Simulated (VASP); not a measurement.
Input of a VASP 6.6.1 run:

Contents of INCAR:

```
SYSTEM = AlAu
PREC = Accurate ; ENCUT = 520
EDIFF = 1E-6 ; ISMEAR = 0
SIGMA = 0.1 ; LREAL = Auto
LASPH = .True. ; NELM = 100
ALGO = Normal ; ISIF = 2
LWAVE = .False. ; LCHARG = .True.
LDIPOL = .True. ; IDIPOL = 3
DIPOL = 0.5 0.5 0.500 ; GGA = PE
LELF = .True. ; LVHAR = .True.
LVACPOTAV = .True. ; NBANDS = 70
```

Contents of KPOINTS:

```
Automatic mesh
0
Gamma
  10 6 1
  0 0 0
```

POSCAR

```
AlAu
1.0
    3.4237932593      0.0000000000      0.0000000000
    0.0000000000      6.4098885789      0.0000000000
    0.0000000000      0.0000000000     26.8537911297
Al Au
8 8
Direct
    0.7500000000      0.3553215380      0.2792901741
    0.7500000000      0.8687335108      0.3677580608
    0.2500000000      0.2300562639      0.3934330874
    0.2500000000      0.7434682366      0.4819009741
    0.7500000000      0.3882514629      0.5180990259
    0.7500000000      0.9016634357      0.6065669126
    0.2500000000      0.2629861888      0.6322419392
    0.2500000000      0.7763981615      0.7207098259
    0.2500000000      0.0382338551      0.3061830103
    0.2500000000      0.5620540293      0.3349275151
    0.7500000000      0.5367357453      0.4262636332
    0.7500000000      0.0605559195      0.4550081379
    0.2500000000      0.0711637800      0.5449918621
    0.2500000000      0.5949839542      0.5737363668
    0.7500000000      0.5696656702      0.6650724849
    0.7500000000      0.0934858444      0.6938169897
```

Potentials or basis: VASP PAW PBE potentials, release 64 (Al, Au).

The run is started by

```bash
$ cat potpaw_PBE.64/Al/POTCAR potpaw_PBE.64/Au/POTCAR > POTCAR
$ mpirun -np 1 vasp_std > vasp.out
```

(1) Predict the work function of the upper face.

(2) Estimate the work function of the lower face.

(3) Predict the band gap on the k mesh.

(4) Predict the largest force.

Results:

(1) 4.15 eV.

(2) 4.15 eV.

(3) none (metal or under the smearing width).

(4) 0.733 eV/Å.

The PBE single point behind this (16 atoms in its input) needed 54 min on one MPI rank of AMD EPYC 7R43 (Zen 3). The host was shared with other jobs.
